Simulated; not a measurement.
Stress against strain in TiRu

```
CELL_PARAMETERS angstrom
3.06700 0.00000 0.00000
0.00000 3.06700 0.00000
0.00000 0.00000 3.06700
ATOMIC_POSITIONS crystal
Ti 0.50000 0.50000 0.50000
Ru 0.00000 0.00000 0.00000
```

Atoms are numbered in the order listed.

The cell comes from COD entry 1527977, which wasn't checked; take it as a given geometry.

The calculation used DFT, PBEsol, all-electron LAPW, scalar-relativistic.

The runs use a Γ-centred 12×12×12 k mesh, Fermi–Dirac smearing of 0.05 eV, basis error target 0.5 meV/atom, no spin polarisation.

The strain is applied along the Cartesian axes of the cell as listed (the other components stay zero). Fractional coordinates are held (clamped ions).

σ is the change of stress from the unstrained cell, whose pressure is -4.62 GPa (positive in compression); in σ tension is positive, so slopes are stress–strain coefficients at that pressure. In a metal the k mesh adds noise.

Only quantities that a quadratic follows smoothly over the whole series are listed; rougher ones are left out.

```
    εzz  σzz (GPa)  σxx (GPa)
-0.0200      -8.87      -2.38
 0.0000       0.00       0.00
 0.0100       4.05       1.09
 0.0200       7.86       2.12
```

**Question.** Fit the series and read off the stiffness at zero strain.

**Answer.** Least-squares fits y = p0 + p1 x + p2 x² to the rows give σzz (GPa): p1 = 418, p2 = -1300; σxx (GPa): p1 = 112, p2 = -320. So C11 = 418 GPa and C12 = 112 GPa, which gives B = (C11 + 2 C12)/3 = 214 GPa.

**Question.** One run, at εzz = -0.0100, is withheld. Predict its row.

**Answer.** The fits give -4.31, -1.16; the run gave -4.30, -1.16.

Timing: 5 timed runs behind this (inputs of 2 atoms) took 32 to 73 s of wall time each (median 61 s), on one thread of Arm Neoverse V2. Launch command: `dft run input.yaml --threads 1 --pin off --max-ram 3072MiB --backend cpu --events-out ev --progress --plain --runs-dir out`. The hosts were shared with other jobs. The program was a development build.
